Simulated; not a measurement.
The system is YCl.

```
CELL_PARAMETERS angstrom
1.87615 1.08320 9.17500
-1.87615 1.08320 9.17500
0.00000 -2.16639 9.17500
ATOMIC_POSITIONS crystal
Y 0.78317 0.78317 0.78317
Y 0.21683 0.21683 0.21683
Cl 0.61170 0.61170 0.61170
Cl 0.38830 0.38830 0.38830
```

Base run:

```yaml
Program: an electronic-structure code
Functional: PBE0
Potentials_or_basis: built-in PAW
Cutoff: "420 eV (not typed: the program's choice for these potentials)"
k_mesh: 6 × 6 × 6
Occupations: fermi-dirac, width 0.05 eV
Spin: no spin polarisation
```

Its results: band gap on the k mesh none (metal or under the smearing width); pressure 2.2 GPa; largest force 0.265 eV/Å.

Task: The run is repeated on the same cell with these changes: functional from PBE0 to HSE06. What comes out?

Result: Band gap on the k mesh none (metal or under the smearing width); pressure 1.8 GPa; largest force 0.221 eV/Å.

Caveats: the PAW data sets come from PBE, with cores solved anew for the run's functional, which leaves a small shift of forces and pressure; the thresholds are loose for stress.

Wall-clock times with 4 atoms in the input: PBE0 single point, 53 s; HSE06 band structure, 2.7 min. They ran on one NVIDIA H100 GPU, with 2 threads of AMD EPYC 7R13 (Zen 3). The times give a sense of scale, and aren't a controlled comparison. The hosts were shared, so the times are rough. The program was a development build.
